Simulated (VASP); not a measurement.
NbIr:

```
Ir Nb
1.0
     2.85035    0.00000    0.00000
     0.00000    2.85035    0.00000
     0.00000    0.00000    3.86100
Ir Nb
1 1
Direct
  0.00000 0.00000 0.00000
  0.50000 0.50000 0.50000
```

* Program: VASP 6.6.1
* Task: relaxation of cell and atoms
* Functional: PBE
* Potentials or basis: VASP PAW PBE potentials, release 64 (Ir, Nb_sv)
* Cutoff: 600 eV
* k mesh: 7 × 7 × 5
* Occupations: fermi-dirac, width 0.05 eV
* Spin: no spin polarisation

At the start: pressure 6.6 GPa; volume 15.68 Å³/atom.

Q: How do energy, volume and symmetry change on relaxing?

A: Over 6 steps the energy falls by 10.8 meV/atom and the volume is 16.08 Å³/atom (+2.5 %); space group P4/mmm (No. 123, to 0.05 Å).

Step by step:
| step | energy change (eV) | largest force (eV/Å) | pressure (GPa) | volume (Å³) |
| --- | --- | --- | --- | --- |
| 1 | 0.0000 | 0.0000 | 6.60 | 31.37 |
| 2 | 0.0905 | 0.0000 | -15.03 | 34.39 |
| 3 | -0.0178 | 0.0000 | -0.59 | 32.21 |
| 4 | -0.0178 | 0.0000 | -0.42 | 32.19 |
| 5 | -0.0215 | 0.0000 | -0.12 | 32.17 |
| 6 | -0.0216 | 0.0000 | -0.06 | 32.17 |

Final structure:
```cif
data_structure
_symmetry_space_group_name_H-M 'P 1'
_symmetry_Int_Tables_number 1
_cell_length_a 2.8947
_cell_length_b 2.8947
_cell_length_c 3.8386
_cell_angle_alpha 90.000
_cell_angle_beta 90.000
_cell_angle_gamma 90.000
_cell_volume 32.17
loop_
_atom_site_label
_atom_site_type_symbol
_atom_site_fract_x
_atom_site_fract_y
_atom_site_fract_z
_atom_site_occupancy
Ir1 Ir 0.00000 0.00000 0.00000 1
Nb1 Nb 0.50000 0.50000 0.50000 1
```

The PBE cell relaxation behind this (2 atoms in its input) needed 38 s of wall time on one MPI rank of AMD EPYC 9R45 (Zen 5). Command: `mpirun -np 1 vasp_std > vasp.out`. The host was shared, so the time is rough.
